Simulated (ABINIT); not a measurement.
The system is CuO (Tenorite).

```
Cu O
1.0
     2.34465   -1.71340    0.00000
     2.34465    1.71340    0.00000
    -0.86055    0.00000    5.05944
Cu O
2 2
Direct
  0.49680 0.00320 0.50000
  0.00320 0.49680 0.00000
  0.40560 0.57140 0.75370
  0.57140 0.40560 0.25370
```

Base run:

```yaml
Program: ABINIT 10.8.3 (patched build)
Functional: PBEsol
Potentials_or_basis: JTH PAW PBE v2.0
Cutoff: 707 eV
k_mesh: 10 × 10 × 5
Occupations: fermi-dirac, width 0.05 eV
Spin: no spin polarisation
```

Its results: band gap on the k mesh none (metal or under the smearing width); pressure -2.5 GPa; largest force 0.764 eV/Å.

Task: The run is repeated on the same cell with these changes: functional from PBEsol to PBE. What comes out?

Result: Band gap on the k mesh none (metal or under the smearing width); pressure 5.5 GPa; largest force 0.773 eV/Å.

PBE binds less tightly than PBEsol, so the same cell stands under more pressure.

Caveats: the run has no spin polarisation; semilocal functionals often make such compounds metallic where correlation or magnetic order opens a gap, which also shifts bond lengths; the PAW data sets were made with another functional, which shifts forces and pressure a little (some runs).

Wall time of the runs with 4 atoms in the input: PBEsol single point, 6.6 min; PBE single point, 7 min. They ran on one thread of Arm Neoverse V1. Launch command: `abinit run.abi > log 2>&1`. This isn't a like-for-like benchmark. The hosts were shared with other jobs, which can slow a run.
